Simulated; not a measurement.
## How MgO stores the work of compression

All numbers below come from DFT PBE, scalar-relativistic, plane waves, PAW. (420 eV cutoff, 10×10×10 k-mesh, Gaussian smearing of 0.02 eV, no spin polarisation)

Reference structure (relaxed):

```yaml
crystal:
  lattice:
    - [0.00000, 2.12679, 2.12679]
    - [2.12679, 0.00000, 2.12679]
    - [2.12679, 2.12679, 0.00000]
  atoms:
    - { symbol: Mg, position: [0.00000, 0.00000, 0.00000] }
    - { symbol: O, position: [0.50000, 0.50000, 0.50000] }
```

Cell and atoms were relaxed at each target pressure within the start's symmetry (Fm-3m), at zero temperature; other phases can be more stable under pressure. H = E + PV with P the target; E is the free energy at the smearing used, whose derivative the pressure is, per atom and counted from zero pressure.

```tsv
P (GPa)	V (Å³/atom)	E − E0 (meV)	H − H0 (meV)
0	9.620	0.0	0.0
3	9.433	1.8	178.4
8	9.165	10.9	468.5
15	8.841	34.1	861.8
30	8.295	109.5	1662.6
60	7.542	315.9	3140.2
```

Q: Thermodynamics gives dH/dP = V along a relaxed path. Integrate V over P by the trapezoid rule and compare with the computed enthalpies.

A: With 1 eV/Å³ = 160.22 GPa, each step adds the mean volume times ΔP / 160.22:
| P (GPa) | ∫V dP (meV) | H − H0 (meV) | difference (meV) |
| --- | --- | --- | --- |
| 3 | 178.4 | 178.4 | -0.1 |
| 8 | 468.6 | 468.5 | 0.0 |
| 15 | 861.9 | 861.8 | 0.1 |
| 30 | 1664.0 | 1662.6 | 1.4 |
| 60 | 3146.6 | 3140.2 | 6.5 |

V(P) curves upward, so the trapezoid rule runs high; integrating a smooth curve through the same points puts that excess at about 6.9 meV at 60 GPa, against the 6.5 meV found.

Q: At 60 GPa, how much of the enthalpy change is stored energy and how much is the PV term?

A: E rises by 316 meV/atom and PV is 60 × 7.542 / 160.22 = 2824 meV/atom, so PV makes 90 % of ΔH. So between rival structures at high pressure a small difference in volume can outweigh the difference in energy: 1 % of this volume is worth 28.2 meV/atom at this pressure.

Q: What bulk modulus do the lowest pressures give?

A: From the pressures that the runs reached, -3.04 GPa (9.829 Å³) and 3.07 GPa (9.433 Å³), B = −ΔP/Δln V = 6.11 / 0.0412 = 149 GPa, a mean over that range.

Q: The gap is 4.265 eV at -3.04 GPa and 4.649 eV at 3.07 GPa. What pressure coefficient and volume deformation potential follow?

A: dE_g/dP = 62.7 meV/GPa, and a_V = dE_g/d ln V = −B dE_g/dP = -9.31 eV. A gap that opens under pressure, with a_V of several eV below zero, is what an s-like antibonding conduction edge gives, since compression pushes it up. If the edges move to other points of the zone within the range, this is a mean of two slopes. Gaps are Kohn–Sham gaps over the whole zone.

Cost: 14 of the runs behind this (inputs of 2 atoms) took 0.9 to 2.6 s of wall time each (median 1.6 s), on 1 to 4 threads of Arm Neoverse V1 or Intel Xeon Platinum 8488C (Sapphire Rapids). Of these: PBE cell relaxation, 2.6 s on 4 threads. Launch command of the longest: `dft run input.yaml --threads 4 --pin off --max-ram 6144MiB --backend cpu --events-out ev --progress --plain --runs-dir out`. The hosts were shared with other jobs. The program was a development build.
